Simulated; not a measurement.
# CrSBr (Pmmn): further runs, part 3 of 3

### 6 Single point, PBEsol, collinear spin, ferromagnetic start, 22.61 Å³/atom (volume scaled by 0.96)

input.yaml reads:

```yaml
crystal:
  lattice:
    - [3.4926062724, 0.0, 0.0]
    - [0.0, 4.6912008382, 0.0]
    - [0.0, 0.0, 8.2805954384]
  atoms:
    - { symbol: Br, position: [0.5, 0.5, 0.33404214] }
    - { symbol: Br, position: [0.0, 0.0, 0.66595786] }
    - { symbol: Cr, position: [0.0, 0.5, 0.1212566], spin: 3.0 }
    - { symbol: Cr, position: [0.5, 0.0, 0.8787434], spin: 3.0 }
    - { symbol: S, position: [0.0, 0.0, 0.07049857] }
    - { symbol: S, position: [0.5, 0.5, 0.92950143] }
kpoints:
  mp_grid: { grid: [8, 6, 3] }
scf:
  occupations: { method: fermi_dirac, width: 0.05 }
hamiltonian:
  xc: pbesol
  pseudopotentials: { kind: all_electron, lapw: { basis_error: 0.001 } }
magnetization:
  spin_polarized: true
output:
  forces: true
  stress: true
  eigenvalues: true
```

Potentials or basis: all-electron LAPW, scalar-relativistic.

Launch:

```
dft run input.yaml --threads 4 --pin off --max-ram 14336MiB --backend cpu --events-out ev --progress --plain --runs-dir out
```

Run time: 3.7 min. Hardware: 4 threads of AMD EPYC, shared host; peak memory 1.4 GiB.

Results (log left out):

```yaml
Free_energy: -220586.9085 eV
Pressure: -0.2 GPa
Largest_force: 0.101 eV/Å
Band_gap_on_the_k_mesh: 0.35 eV, direct
Net_moment: 6.00 μB per cell
Absolute_moment: 6.54 μB per cell
Site_moments: Br +0.02; Cr +2.86; S -0.08 μB
```

Caveat: an odd mesh through Γ misses points on the zone boundary, where band edges often lie; only a ferromagnetic start was run, and an antiferromagnetic order may lie lower in energy.

### 7 Single point, PBEsol, collinear spin, ferromagnetic start, 23.08 Å³/atom (volume scaled by 0.98)

input.yaml, as its differences from that of step 6:

```diff
@@ -2,5 +2,5 @@
   lattice:
-    - [3.4926062724, 0.0, 0.0]
-    - [0.0, 4.6912008382, 0.0]
-    - [0.0, 0.0, 8.2805954384]
+    - [3.5166939734, 0.0, 0.0]
+    - [0.0, 4.7235549699, 0.0]
+    - [0.0, 0.0, 8.3377047978]
   atoms:
```

Launch:

```
dft run input.yaml --threads 4 --pin off --max-ram 14336MiB --backend cpu --events-out ev --progress --plain --runs-dir out
```

Run time: 4 min. Hardware: 4 threads of AMD EPYC, shared host; peak memory 1.4 GiB.

It converged, with:

```
Free energy            : -220586.8921 eV
Pressure               : -1.6 GPa
Largest force          : 0.225 eV/Å
Band gap on the k mesh : 0.34 eV, direct
Net moment             : 6.00 μB per cell
Absolute moment        : 6.59 μB per cell
Site moments           : Br +0.02; Cr +2.89; S -0.09 μB
```

Caveat: an odd mesh through Γ misses points on the zone boundary, where band edges often lie; only a ferromagnetic start was run, and an antiferromagnetic order may lie lower in energy.

### 8 Single point, PBEsol, collinear spin, ferromagnetic start, 23.55 Å³/atom

input.yaml, as its differences from that of step 7:

```diff
@@ -2,5 +2,5 @@
   lattice:
-    - [3.5166939734, 0.0, 0.0]
-    - [0.0, 4.7235549699, 0.0]
-    - [0.0, 0.0, 8.3377047978]
+    - [3.54045614, 0.0, 0.0]
+    - [0.0, 4.75547185, 0.0]
+    - [0.0, 0.0, 8.39404235]
   atoms:
```

Launch:

```
dft run input.yaml --threads 4 --pin off --max-ram 14336MiB --backend cpu --events-out ev --progress --plain --runs-dir out
```

Run time: 3.5 min. Hardware: 4 threads of AMD EPYC, shared host; peak memory 1.4 GiB.

It converged, with:

- Free energy: -220586.8521 eV
- Pressure: -2.9 GPa
- Largest force: 0.340 eV/Å
- Band gap on the k mesh: 0.32 eV, direct
- Net moment: 6.00 μB per cell
- Absolute moment: 6.65 μB per cell
- Site moments: Br +0.01; Cr +2.91; S -0.10 μB

Caveat: an odd mesh through Γ misses points on the zone boundary, where band edges often lie; only a ferromagnetic start was run, and an antiferromagnetic order may lie lower in energy.

### 9 Single point, PBEsol, collinear spin, ferromagnetic start, 24.03 Å³/atom (volume scaled by 1.02)

input.yaml, as its differences from that of step 8:

```diff
@@ -2,5 +2,5 @@
   lattice:
-    - [3.54045614, 0.0, 0.0]
-    - [0.0, 4.75547185, 0.0]
-    - [0.0, 0.0, 8.39404235]
+    - [3.5639035527, 0.0, 0.0]
+    - [0.0, 4.7869659589, 0.0]
+    - [0.0, 0.0, 8.4496336545]
   atoms:
```

Potentials or basis: all-electron LAPW, scalar-relativistic.

Launch:

```
dft run input.yaml --threads 4 --pin off --max-ram 14336MiB --backend cpu --events-out ev --progress --plain --runs-dir out
```

Wall time 3 min (4 threads of AMD EPYC, shared host); peak memory 1.4 GiB.

Results (log left out):

```yaml
Free_energy: -220586.7910 eV
Pressure: -4.0 GPa
Largest_force: 0.446 eV/Å
Band_gap_on_the_k_mesh: 0.30 eV, direct
Net_moment: 6.00 μB per cell
Absolute_moment: 6.70 μB per cell
Site_moments: Br +0.01; Cr +2.94; S -0.11 μB
```

Caveat: an odd mesh through Γ misses points on the zone boundary, where band edges often lie; only a ferromagnetic start was run, and an antiferromagnetic order may lie lower in energy.

### 10 Single point, PBEsol, collinear spin, ferromagnetic start, 24.50 Å³/atom (volume scaled by 1.04)

input.yaml, as its differences from that of step 9:

```diff
@@ -2,5 +2,5 @@
   lattice:
-    - [3.5639035527, 0.0, 0.0]
-    - [0.0, 4.7869659589, 0.0]
-    - [0.0, 0.0, 8.4496336545]
+    - [3.5870464321, 0.0, 0.0]
+    - [0.0, 4.8180510244, 0.0]
+    - [0.0, 0.0, 8.504502943]
   atoms:
```

Launch:

```
dft run input.yaml --threads 4 --pin off --max-ram 14336MiB --backend cpu --events-out ev --progress --plain --runs-dir out
```

It took 2.8 min on 4 threads of AMD EPYC, shared host; peak memory 1.4 GiB.

It converged, with:

| Quantity | Value |
| --- | --- |
| Free energy | -220586.7111 eV |
| Pressure | -5.0 GPa |
| Largest force | 0.555 eV/Å |
| Band gap on the k mesh | 0.28 eV, direct |
| Net moment | 6.00 μB per cell |
| Absolute moment | 6.76 μB per cell |
| Site moments | Br +0.00; Cr +2.96; S -0.12 μB |

Caveat: an odd mesh through Γ misses points on the zone boundary, where band edges often lie; only a ferromagnetic start was run, and an antiferromagnetic order may lie lower in energy.

### 11 Single point, PBEsol, collinear spin, ferromagnetic start, 24.97 Å³/atom (volume scaled by 1.06)

input.yaml, as its differences from that of step 10:

```diff
@@ -2,5 +2,5 @@
   lattice:
-    - [3.5870464321, 0.0, 0.0]
-    - [0.0, 4.8180510244, 0.0]
-    - [0.0, 0.0, 8.504502943]
+    - [3.6098944776, 0.0, 0.0]
+    - [0.0, 4.8487400749, 0.0]
+    - [0.0, 0.0, 8.558673212]
   atoms:
```

Launch:

```
dft run input.yaml --threads 4 --pin off --max-ram 14336MiB --backend cpu --events-out ev --progress --plain --runs-dir out
```

Run time: 2.7 min. Hardware: 4 threads of AMD EPYC, shared host; peak memory 1.4 GiB.

It converged, with:

| Item | Value |
| --- | --- |
| Free energy | -220586.6146 eV |
| Pressure | -5.9 GPa |
| Largest force | 0.681 eV/Å |
| Band gap on the k mesh | 0.26 eV, direct |
| Net moment | 6.00 μB per cell |
| Absolute moment | 6.82 μB per cell |
| Site moments | Br -0.01; Cr +2.99; S -0.13 μB |

Caveat: an odd mesh through Γ misses points on the zone boundary, where band edges often lie; only a ferromagnetic start was run, and an antiferromagnetic order may lie lower in energy.

### 12 The reference run

An earlier run on the cell as given: functional PBEsol; potentials or basis all-electron LAPW, scalar-relativistic; cutoff 280 eV (chosen from the basis error); basis error allowed 0.001 eV/atom; k mesh 8 × 6 × 3; occupations fermi-dirac, width 0.05 eV; collinear spin, ferromagnetic start; starting moments [0.0, 0.0, 3.0, 3.0, 0.0, 0.0] μB.

- Pressure: -2.9 GPa
- Largest force: 0.340 eV/Å
- Band gap on the k mesh: 0.32 eV, direct
- Net moment: 6.00 μB per cell
- Absolute moment: 6.65 μB per cell
- Site moments: Br +0.01; Cr +2.91; S -0.10 μB
- Loewdin charges: Br -0.22; Cr +0.70; S -0.32 e

### 13 Overview

```csv
task,level,cutoff (eV),basis error allowed,gap on the mesh (eV),pressure (GPa),moment (μB),largest force (eV/Å)
band structure,PBEsol,258,0.002 eV/atom,0.32,-2.9,6.00,0.34
band structure,LDA,258,0.002 eV/atom,0.16,-5.3,6.00,0.50
band structure,r2SCAN,258,0.002 eV/atom,1.07,-0.1,6.00,0.02
single point,PBEsol,280,0.001 eV/atom,0.32,-2.9,6.00,0.34
```

Alike in all rows: potentials or basis all-electron LAPW, scalar-relativistic; spin collinear, ferromagnetic start; cell as given; k mesh 8 × 6 × 3; smearing fermi-dirac 0.05 eV.

On the cell as given the gap runs from 0.12 eV (LDA) to 1.05 eV (r2SCAN). The pressure there spans -5.3 GPa (LDA) to -0.1 GPa (r2SCAN); a positive pressure means that this level wants a larger cell, a negative one a smaller.

Caveats: only a ferromagnetic start was run, and an antiferromagnetic order may lie lower in energy; an odd mesh through Γ misses points on the zone boundary, where band edges often lie (some runs).

Compare energies only between runs with the same functional and basis.

### 14 Comparison with measurements

Step 2. Measured gap of CrSBr: 1.5 eV (quoted in “Large Exciton Binding Energy in the Bulk van der Waals Magnet CrSBr”, 2024, arxiv:2403.13897). This calculation gives 0.27 eV (-1.23 eV). So large a miss can be the level of theory's own, or it may mean another phase, state or a wrong row. Spin-orbit coupling on Br is left out. The value is that of PBEsol, without temperature or zero-point motion. Semilocal functionals fall short of measured gaps as a rule. The run's magnetic order (collinear spin, ferromagnetic start) needn't be the measured crystal's. The cell is a database's relaxed one, not the measured one, which moves gaps too.

Step 3. Against the measured gap of CrSBr, 1.5 eV (quoted in “Large Exciton Binding Energy in the Bulk van der Waals Magnet CrSBr”, 2024, arxiv:2403.13897), the calculated 0.12 eV is off by -1.38 eV. So large a miss can be the level of theory's own, or it may mean another phase, state or a wrong row. Spin-orbit coupling on Br is left out. The value is that of LDA, without temperature or zero-point motion. Semilocal functionals fall short of measured gaps as a rule. The run's magnetic order (collinear spin, ferromagnetic start) needn't be the measured crystal's. The cell is a database's relaxed one, not the measured one, which moves gaps too.

Step 4. Measured gap of CrSBr: 1.5 eV (quoted in “Large Exciton Binding Energy in the Bulk van der Waals Magnet CrSBr”, 2024, arxiv:2403.13897). This calculation gives 1.05 eV (-0.45 eV). Spin-orbit coupling on Br is left out. The value is that of r2SCAN, without temperature or zero-point motion. The run's magnetic order (collinear spin, ferromagnetic start) needn't be the measured crystal's. The cell is a database's relaxed one, not the measured one, which moves gaps too.
